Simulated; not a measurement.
# ZrRh: response to strain

ZrRh is deformed so: x and y strained by -1.5 %, z held. What stress and forces result, by LAPW, PAW and all-electron datasets made for the crystal?

Program: an electronic-structure code. Level of theory: DFT PBE, scalar-relativistic. These are calculated values, not measurements.

### Step 1. Starting point

It takes space group Pm-3m (No. 221, cubic). The conventional cell has a = 3.295 Å, b = 3.295 Å, c = 3.295 Å, α = 90.00°, β = 90.00°, γ = 90.00°. Zr (site symmetry m-3m) is surrounded by 8 Rh at 2.85 Å. Around Rh (site symmetry m-3m) lie 8 Zr at 2.85 Å.

As a file:

```xyz
2
Lattice="3.2950 0.0000 0.0000 0.0000 3.2950 0.0000 0.0000 0.0000 3.2950" Properties=species:S:1:pos:R:3 pbc="T T T"
Zr    1.6475    1.6475    1.6475
Rh    0.0000    0.0000    0.0000
```

Atoms are numbered in the order of the input: Zr1, Rh2.

### Step 2. The deformed structure

Space group Pm-3m before, P4/mmm after.

### Step 3. LAPW, all electrons

input.yaml

```yaml
crystal:
  lattice:
    - [3.245575, 0.0, 0.0]
    - [0.0, 3.245575, 0.0]
    - [0.0, 0.0, 3.295]
  atoms:
    - { symbol: Zr, position: [0.5, 0.5, 0.5] }
    - { symbol: Rh, position: [0.0, 0.0, 0.0] }
kpoints:
  mp_grid: { grid: [11, 11, 11] }
scf:
  occupations: { method: fermi_dirac, width: 0.05 }
hamiltonian:
  xc: pbe
  pseudopotentials: { kind: all_electron, lapw: { basis_error: 0.001 } }
output:
  forces: true
  stress: true
  eigenvalues: true
```

On the command line:

```sh
> dft run input.yaml --threads 1 --pin off --max-ram 2048MiB --backend cpu --events-out ev --progress --plain --runs-dir out
```

The program printed (excerpt; [...] marks lines left out):

```text
LAPW: plane waves up to 7.807 Å⁻¹, error target 1.0e-3 eV per atom; small_component_spin mean_spin; Zr in spheres of 1.370 Å, 28 of its electrons in bands, Dirac shells []; Rh in spheres of 1.455 Å, 27 of its electrons in bands, Dirac shells []
[...]
Pseudopotentials: kind: all_electron
Pseudopotential: Zr, LAPW, valence charge 28, Koelling and Harmon's equation, gaussian nucleus
Pseudopotential: Rh, LAPW, valence charge 27, Koelling and Harmon's equation, gaussian nucleus
Functional definition: PBE
[...]
Crystal: 2 atoms, lattice volume = 34.709 Å³
Basis set: ecut = 232.22377473200456 eV, 257 PW (Γ), exchange–correlation at level 2
Bands: 33, of which v1, the nominal top of the filled ones, is band 28 counted from 1 (27 counted from 0)
Symmetry: 16 space group operations
Space group: P4/mmm (ITA 123), of the structure as read, at distance tolerance 3.3e-5 Å
k-points: 126 of 1331
[...]
SCF iter   1: F=—  HF=-228116.561039 eV  |F-HF|=—  |Δ(HF+E_count)|=         —  Δρ=3.26e-2  dr2=3.35e-1  ethr=6.07e-4  ⟨swp⟩=2.4  Hψ=25984  notcnv=0
[...]
the basis was enlarged: its passes take 154.1 KiB over the memory plan, 1 of 1 planned eigensolver slots
[...]
SCF iter  11: F=-228115.912496 eV  HF=-228115.912496 eV  |F-HF|=3.63e-8  |Δ(HF+E_count)|=   7.07e-9  Δρ=9.06e-6  dr2=2.87e-8  ethr=3.04e-10  ⟨swp⟩=2.0  Hψ=12467  notcnv=0
[...]
SCF converged after 11 iterations
Free energy (F): -228115.912496 eV
[...]
E sigma→0 (E₀):  -228115.903756 eV
Entropy (-TS):   -0.017480 eV (-8.740 meV/atom)
Fermi energy:    20.768981 eV
[...]
--- Forces (eV/Å), atoms counted from 1 ---
  atom   1  Zr     0.00000000     0.00000000     0.00000000
  atom   2  Rh    -0.00000000     0.00000000     0.00000000
[...]
--- Stress (GPa, compression-positive) ---
        5.399518       0.000000       0.000000
        0.000000       5.399518       0.000000
        0.000000       0.000000       5.245216
  P = ⅓ Tr σ = 5.3481 GPa (53.481 kbar)
--- Band table (eV; the first three rows and the last of 126) ---
[...]
```

Wall time 42 s (1 thread of Arm Neoverse V1, shared host); peak memory 0.56 GiB.

Result: pressure 5.35 GPa; no gap.

### Step 4. PAW with frozen cores

input.yaml, as its differences from that of step 3:

```diff
@@ -14,3 +14,3 @@
   xc: pbe
-  pseudopotentials: { kind: all_electron, lapw: { basis_error: 0.001 } }
+  pseudopotentials: { kind: paw }
 output:
@@ -19 +19,6 @@
   eigenvalues: true
+  efg: { contact_densities: true }
+  write_density: true
+  write_potential: true
+  elf: true
+  volumetric_format: npy
```

On the command line:

```sh
> dft run input.yaml --threads 1 --pin off --max-ram 2048MiB --backend cpu --events-out ev --progress --plain --runs-dir out
```

The program printed (excerpt; [...] marks lines left out):

```text
Zr, Rh: output.efg is read without spin–orbit coupling, which moves field gradients at and beside such atoms by some per cent and up to a factor of two; PAW files take it under magnetization.noncollinear and magnetization.spin_orbit
[...]
Pseudopotentials: kind: paw
Pseudopotential: Zr, paw, valence charge 12, recommended cutoff 420 eV (normal)
Pseudopotential: Rh, paw, valence charge 17, recommended cutoff 420 eV (normal)
[... 1 set-up line as earlier in the session ...]
[...]
Crystal: 2 atoms, lattice volume = 34.709 Å³
Basis set: ecut = 420 eV, 707 PW (Γ), exchange–correlation on 48×48×48 points (8 copies of the dense FFT grid, shifted against one another)
Bands: 19, of which v1, the nominal top of the filled ones, is band 15 counted from 1 (14 counted from 0)
[... 2 set-up lines as earlier in the session ...]
k-points: 126 of 1331
[...]
  atom   1  Zr     0.00000000     0.00000000     0.00000000
  atom   2  Rh    -0.00000000     0.00000000     0.00000000
[...]
--- Stress (GPa, compression-positive) ---
        5.404920       0.000000       0.000000
        0.000000       5.404920       0.000000
        0.000000       0.000000       5.245584
  P = ⅓ Tr σ = 5.3518 GPa (53.518 kbar)
--- PAW observables at the nuclei: V_zz in 10²¹ V/m², potentials from the cell's mean, atoms counted from 1 ---
  atom   1  Zr V_zz =    -0.436136   η = 0.0000   by run symmetry: allowed
            electrostatic potential = -5932.874771 V   contact ρ = 490537.157683 e/Å³
  atom   2  Rh V_zz =    +0.375835   η = 0.0000   by run symmetry: allowed
            electrostatic potential = -7025.998513 V   contact ρ = 789904.346616 e/Å³
--- Band table (eV; the first three rows and the last of 126) ---
  k-point 0: bands = ["-59.9258", "-30.5213", "-27.8234", "-27.8221", "-27.8221", "-8.3702", "-8.3411", "-8.3411", "11.7052", "13.6148", "13.6385", "16.3038", "16.3038", "16.3975", "19.7326", "19.8999", "22.9785", "22.9785", "22.9885"]
[...]
```

Run time: 7.3 s. Hardware: 1 thread of Arm Neoverse V1, shared host; peak memory 0.41 GiB.

Result: pressure 5.35 GPa; no gap; Vzz Zr1 -0.44 (η = 0.00), Rh2 0.38 (η = 0.00) (10²¹ V/m²).

Density in a lattice plane of the grid's cell (edges 3.25 and 3.29 Å, at 0.000 of the third edge), which holds Rh.

Ten even steps from '0' (0.16 e/Å³) to '9' (15.15 e/Å³):
```
987532100000000000123578
765421000000000000012456
443211000000000000011234
221100000000000000000112
110000000000000000000001
000000000000000000000000
000000000000000000000000
000000000000000000000000
000000000000000000000000
000000000000000000000000
000000000000000000000000
000000000000000000000000
000000000000000000000000
000000000000000000000000
110000000000000000000001
221100000000000000000112
443211000000000000011234
765421000000000000012456
987532100000000000123578
997532100000000000123579
```
Columns run along the first of these edges and rows up along the second, over one cell in 24 and 20 even steps from the bottom left corner. Atoms in the plane (fractional): Rh at (0.00, 0.00).

ELF in the same plane.

Ten even steps from ' ' (0.20) to '@' (0.78):
```
@@@@@@@@%%**--..    ..::::::..    ..--**%%@@@@@@
@@@@@@%%##++--..    ..::::::..    ..--++##%%@@@@
%%%%%%##++--::......::::--::::......::--++##%%%%
****++++--::......::::------::::......::--++++**
------::........::::::------::::::........::----
....    ......::::::::::::::::::::::......    ..
        ....::::::::::......::::::::::....      
  ......::::::::::....      ....::::::::::......
....::::::::::::::..          ..::::::::::::::..
::::::::----::::....          ....::::----::::::
....::::::::::::::..          ..::::::::::::::..
  ......::::::::::....      ....::::::::::......
        ....::::::::::......::::::::::....      
....    ......::::::::::::::::::::::......    ..
------::........::::::------::::::........::----
****++++--::......::::------::::......::--++++**
%%%%%%##++--::......::::--::::......::--++##%%%%
@@@@@@%%##++--..    ..::::::..    ..--++##%%@@@@
@@@@@@@@%%**--..    ..::::::..    ..--**%%@@@@@@
@@@@@@@@%%**--..    ....::....    ..--**%%@@@@@@
```
Columns run along the first of these edges and rows up along the second, over one cell in 24 and 20 even steps from the bottom left corner. Atoms in the plane (fractional): Rh at (0.00, 0.00).

Both are smooth fields of the valence electrons: close to the nuclei they are not physical.

### Step 5. All-electron PAW on datasets made for the crystal

input.yaml, as its differences from that of step 4:

```diff
@@ -14,3 +14,3 @@
   xc: pbe
-  pseudopotentials: { kind: paw }
+  pseudopotentials: { kind: all_electron, datasets: crystal }
 output:
@@ -20,5 +20 @@
   efg: { contact_densities: true }
-  write_density: true
-  write_potential: true
-  elf: true
-  volumetric_format: npy
```

On the command line:

```sh
> dft run input.yaml --threads 1 --pin off --max-ram 2048MiB --backend cpu --events-out ev --progress --plain --runs-dir out
```

The program printed (excerpt; [...] marks lines left out):

```text
[...]
band count auto-derived: 21 (N_el = 29.0; filled up to band 15; 19 by the electrons, moments and atoms)
Zr, Rh: output.efg is read without spin–orbit coupling, which moves field gradients at and beside such atoms by some per cent and up to a factor of two; PAW files take it under magnetization.noncollinear and magnetization.spin_orbit
[...]
[... 1 set-up line as earlier in the session ...]
Pseudopotential: Zr, paw, valence charge 12, recommended cutoff 260 eV (normal), Koelling and Harmon's equation, gaussian nucleus
Pseudopotential: Rh, paw, valence charge 17, recommended cutoff 260 eV (normal), Koelling and Harmon's equation, gaussian nucleus
[... 1 set-up line as earlier in the session ...]
[...]
Crystal: 2 atoms, lattice volume = 34.709 Å³
Basis set: ecut = 260 eV, 341 PW (Γ), exchange–correlation on 36×36×36 points (8 copies of the dense FFT grid, shifted against one another)
[...]
  atom   1  Zr     0.00000000     0.00000000     0.00000000
  atom   2  Rh    -0.00000000     0.00000000     0.00000000
[...]
--- Stress (GPa, compression-positive) ---
        5.400674       0.000000       0.000000
        0.000000       5.400674       0.000000
        0.000000       0.000000       5.247342
  P = ⅓ Tr σ = 5.3496 GPa (53.496 kbar)
--- PAW observables at the nuclei: V_zz in 10²¹ V/m², potentials from the cell's mean, atoms counted from 1 ---
  atom   1  Zr V_zz =    -0.436831   η = 0.0000   by run symmetry: allowed
            electrostatic potential = -5932.847678 V   contact ρ = 490603.936366 e/Å³
  atom   2  Rh V_zz =    +0.387328   η = 0.0000   by run symmetry: allowed
            electrostatic potential = -7026.044253 V   contact ρ = 789933.710241 e/Å³
--- Band table (eV; the first three rows and the last of 126) ---
  k-point 0: bands = ["-57.8790", "-28.4691", "-25.7717", "-25.7707", "-25.7707", "-6.3189", "-6.2898", "-6.2898", "13.7588", "15.6673", "15.6909", "18.3558", "18.3558", "18.4494", "21.7862", "21.9535", "25.0333", "25.0333", "25.0433"]
[...]
```

Run time: 18 s. Hardware: 1 thread of Arm Neoverse V1, shared host; peak memory 0.59 GiB.

This run gives: pressure 5.35 GPa; no gap; Vzz Zr1 -0.44 (η = 0.00), Rh2 0.39 (η = 0.00) (10²¹ V/m²).

### Step 6. Side by side

Stress (GPa, compression positive):

```
          method    xx    yy    zz    yz    xz    xy
            LAPW  5.40  5.40  5.25  0.00  0.00  0.00
             PAW  5.40  5.40  5.25  0.00  0.00  0.00
crystal datasets  5.40  5.40  5.25  0.00  0.00  0.00
```

| method | pressure (GPa) | Vzz Zr1 (10²¹ V/m²) | Vzz Rh2 (10²¹ V/m²) | SCF cycles, all passes | time |
| --- | --- | --- | --- | --- | --- |
| LAPW | 5.35 | – | – | 11 | 42 s |
| PAW | 5.35 | -0.44 | 0.38 | 6 | 7.3 s |
| crystal datasets | 5.35 | -0.44 | 0.39 | 10 | 18 s |

### Step 7. Outcome

```
                                 quantity                                           value
                                 pressure  LAPW 5.35, PAW 5.35, crystal datasets 5.35 GPa
largest shear or deviatoric stress (LAPW)                                        0.10 GPa
```

In words: The largest part of the stress beyond the pressure is 0.10 GPa in size, in the zz component; the atoms are carried along and not relaxed. No run of the undeformed cell stands beside it, so the pressure holds what the given cell had before the change. PAW: stress within 0.01 GPa of LAPW. Crystal datasets: stress within 0.01 GPa of LAPW.
